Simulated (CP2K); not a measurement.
**MgCu2 in CP2K: the effect of functional**

MgCu2:

```
Cu Mg
1.0
     4.96460    0.00000    0.00000
     2.48230    4.29947    0.00000
     2.48230    1.43316    4.05358
Cu Mg
4 2
Direct
  0.12500 0.62500 0.12500
  0.12500 0.12500 0.62500
  0.62500 0.12500 0.12500
  0.12500 0.12500 0.12500
  0.75000 0.75000 0.75000
  0.50000 0.50000 0.50000
```

Alike in all runs:

| Property | Result |
| --- | --- |
| Program | CP2K 2026.2 |
| Task | band structure |
| Density cutoff | 19048 eV |
| k mesh | 5 × 5 × 5 |
| Occupations | fermi-dirac, width 0.05 eV |
| Spin | no spin polarisation |

```csv
functional,potentials or basis,pressure (GPa)
LDA,"GTH_POTENTIALS Cu GTH-PADE-q11, Mg GTH-PADE-q10; TZVP-MOLOPT-PBE-GTH basis",-5.8
PBEsol,"POTENTIAL_UZH Cu GTH-PBE-q11, Mg GTH-PBE-q10; TZVP-MOLOPT-PBE-GTH basis",-2.0
r2SCAN,"POTENTIAL_UZH Cu GTH-SCAN-q11, Mg GTH-SCAN-q10; TZVP-MOLOPT-SCAN-GTH basis",?
```

Problem. What does the run with functional r2SCAN give?

Solution. Pressure -3.1 GPa.

Caveats: the basis of atomic orbitals isn't converged, which shifts pressures, moduli and gaps; the potentials were made for another functional, which shifts forces and pressure (some runs).

Wall time of the runs with 6 atoms in the input: LDA band structure, 4.5 min; PBEsol band structure, 5.4 min; r2SCAN band structure, 18 min. They ran on one thread of Arm Neoverse V1. The times give a sense of scale, and aren't a controlled comparison. The hosts were shared with other jobs, which can slow a run.
